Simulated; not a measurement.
## LaAl3Au: Ti on an Al site

All numbers are calculated (PBE, no spin polarisation, no spin-orbit coupling; PAW set soft_2, 420 eV, k-mesh 3×3×3), not measured.

The relaxed host crystal (no gap at this level of theory):

```yaml
crystal:
  lattice:
    - [-2.19384, 2.19384, 5.47591]
    - [2.19384, -2.19384, 5.47591]
    - [2.19384, 2.19384, -5.47591]
  atoms:
    - { symbol: Al, position: [0.39822, 0.39822, 0.00000] }
    - { symbol: Al, position: [0.25065, 0.75065, 0.50000] }
    - { symbol: Al, position: [0.75065, 0.25065, 0.50000] }
    - { symbol: Au, position: [0.62807, 0.62807, 0.00000] }
    - { symbol: La, position: [0.98841, 0.98841, 0.00000] }
```

Supercell of 25 atoms, rows of the matrix [[0,-2,-1],[-1,0,-2],[2,1,2]] times the cell vectors; Ti on an Al site at (0.398, 0.398, 0.000) in fractions of the cell above. Atoms are relaxed at the host's cell.

Distances from the Ti atom (Å), by shell of the perfect crystal:

```
shell  perfect crystal  relaxed, charge 0
 1 Au             2.52               2.57
 4 Al             2.72               2.72
 4 La             3.26               3.29
```

```csv
charge,gap of the cell on the mesh (eV)
0,0.00
```

Formation energy of the neutral defect: 1.55 eV, taking atoms from and to the elements' standard states (no corrections for gases), so it belongs to those chemical potentials alone.

Relaxed cell at charge 0:

```
LaAl3Au Ti_Al charge 0
1.0
    -6.5815    2.1938   -5.4759
    -2.1938   -6.5815    5.4759
     2.1938    6.5815    5.4759
Ti Al Au La
1 14 5 5
Direct
  0.4000 0.9876 0.1876
  0.0056 0.4012 0.4001
  0.7944 0.5945 0.9955
  0.6010 0.7955 0.6012
  0.1990 0.2001 0.7945
  0.3053 0.4527 0.3542
  0.9000 0.8535 0.5535
  0.7108 0.0585 0.1554
  0.4947 0.2489 0.7474
  0.0892 0.6447 0.9477
  0.6985 0.5474 0.6527
  0.2970 0.9554 0.8447
  0.1015 0.1542 0.4489
  0.9000 0.3535 0.0535
  0.5030 0.7477 0.2585
  0.4000 0.2222 0.4222
  0.9976 0.6272 0.6247
  0.8024 0.8271 0.2296
  0.6025 0.0296 0.8272
  0.1975 0.4247 0.0271
  0.4000 0.5939 0.7939
  0.0012 0.9903 0.9908
  0.7988 0.1896 0.5891
  0.5995 0.3891 0.1903
  0.2005 0.7908 0.3896
```

Caveats: small supercell, so energies and levels can be off by tenths of an eV; the atoms kept the symmetry of the start, so a distorted state could lie lower.

Wall times, where recorded: PBE single point (25 atoms), 7.8 s; PBE cell relaxation (5 atoms), 15 s; PBE relaxation (25 atoms), 31 s. They ran on 8 threads of Arm Neoverse V2. Launch command: `dft run input.yaml --threads 8 --pin off --max-ram 14336MiB --backend cpu --events-out ev --progress --plain --runs-dir out`. This isn't a like-for-like benchmark. The machines were shared, and the program was a development build.
